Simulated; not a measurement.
# NaTi2P3O12: a ladder of calculations

Cell of run 1: a computed structure from the Materials Project (it need not be an observed phase), atoms as given.

Space group R-3c:H (No. 167); a = 8.6168, c = 22.0215 Å, γ = 120.00°.

| site | Wyckoff | site symmetry | x | y | z |
| --- | --- | --- | --- | --- | --- |
| Na | 6b | -3. | 0.0000 | 0.0000 | 0.5000 |
| Ti | 12c | 3. | 0.0000 | 0.0000 | 0.8554 |
| P | 18e | .2 | 0.3333 | 0.9539 | 0.9167 |
| O13 | 36f | 1 | 0.1922 | 0.1648 | 0.0878 |
| O25 | 36f | 1 | 0.8416 | 0.5290 | 0.0261 |

One atom of each set is listed; the run and its k-mesh use a cell of 36 atoms with edges of 8.87, 8.87, 8.87 Å.

All runs are DFT with the program (plane waves and PAW, scalar-relativistic unless spin–orbit coupling is named, Γ-centred meshes, Fermi–Dirac smearing where given) in this cell.

Run 1: PBE, atoms as given; 420 eV, 3×3×3 k-points, smearing 0.02 eV.
Run 2: r2SCAN, atoms as given; 500 eV, 3×3×3 k-points, smearing 0.02 eV.
Run 3: PBE, gradients read without the response of the cores, atoms as given; 420 eV, 3×3×3 k-points, smearing 0.02 eV.

```csv
run,P V_zz (η),O13 V_zz (η),O25 V_zz (η)
1,1.02 (0.19),9.67 (0.24),9.78 (0.07)
2,?,?,?
3,0.94 (0.19),9.97 (0.24),10.09 (0.07)
```

V_zz in 10²¹ V/m²; 3 of the 5 sets of like atoms are followed.

Question: Estimate the row of run 2.

Answer: P: 1.01 (0.23); O13: 9.88 (0.24); O25: 9.99 (0.07). It lies nearest to run 3, from whose tensors on these sites it differs by 0.10 at most (largest principal value of the difference, on O25). Taken one at a time, the response of the cores moves the tensors on these sites by up to 0.31 (largest principal value of the change, on O25), the functional (r2SCAN with its higher cutoff) by 0.22 (O13).

In run 2 the atoms aren't at the calculated equilibrium (largest force 0.32 eV/Å).

Time and hardware: 3 timed runs behind this (inputs of 36 atoms) needed 53 s to 2 min of wall time each, on one thread of Arm Neoverse V2. Launch command: `dft run input.yaml --threads 1 --pin off --max-ram 2560MiB --backend cpu --events-out ev --progress --plain --runs-dir out`. The hosts were shared with other jobs. The program was a development build.
